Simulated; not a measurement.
**Point defect: Ga interstitial in InGaAs₂**

The calculation used DFT PBE, scalar-relativistic, plane waves, PAW. Settings: 420 eV cutoff, 3×3×3 k-mesh, Gaussian smearing of 0.10 eV, no spin polarisation.

Host crystal, relaxed:

```xyz
4
Lattice="4.2091 0.0000 0.0000 0.0000 4.2091 0.0000 0.0000 0.0000 5.9997" Properties=species:S:1:pos:R:3 pbc="T T T"
In    0.0000    0.0000    2.9999
Ga    2.1045    2.1045    0.0000
As    2.1045    0.0000    4.6154
As    0.0000    2.1045    1.3843
```

Supercell of 32 atoms, rows in host cell vectors: 0 2 1; 2 0 -1; -2 0 -1. Atoms relax at the host's cell from a start displaced at random by 0.06 Å near the defect, so other minima may exist. The cell is small, so energies carry finite-size errors of tenths of an eV. The host is a metal. Atoms are taken from and returned to the elements' standard states.

A cell with an odd number of electrons and no spin polarisation is a metal by construction and may be lower with spin.

Defect: Ga interstitial set at (0.000, 0.500, 0.750) of the host cell. Before relaxation its nearest neighbours are 2 In at 2.58 Å, 2 Ga at 2.58 Å, 1 As at 2.88 Å, 4 As at 2.98 Å.

| charge | E_f at the valence band top (eV) | moment (μB) | largest move (Å) | atoms near the site |
| --- | --- | --- | --- | --- |
| 0 | 2.02 | 0.00 | 0.22 | 2 Ga at 2.72 Å, 2 In at 2.84 Å, 1 As at 2.88 Å, 4 As at 2.99 Å, 1 As at 3.16 Å |

Time and hardware: 5 of the runs behind this took 16 s to 14 min of wall time each (median 31 s), on 1 to 4 threads of Arm Neoverse V1 or Intel Xeon Platinum 8259CL (Skylake/Cascade Lake), where recorded. Of these: PBE single point (32 atoms), 57 s on 4 threads; PBE relaxation (33 atoms), 14 min on 4 threads. This isn't a like-for-like benchmark. Some machines were shared, so the times are rough. The program was a development build.
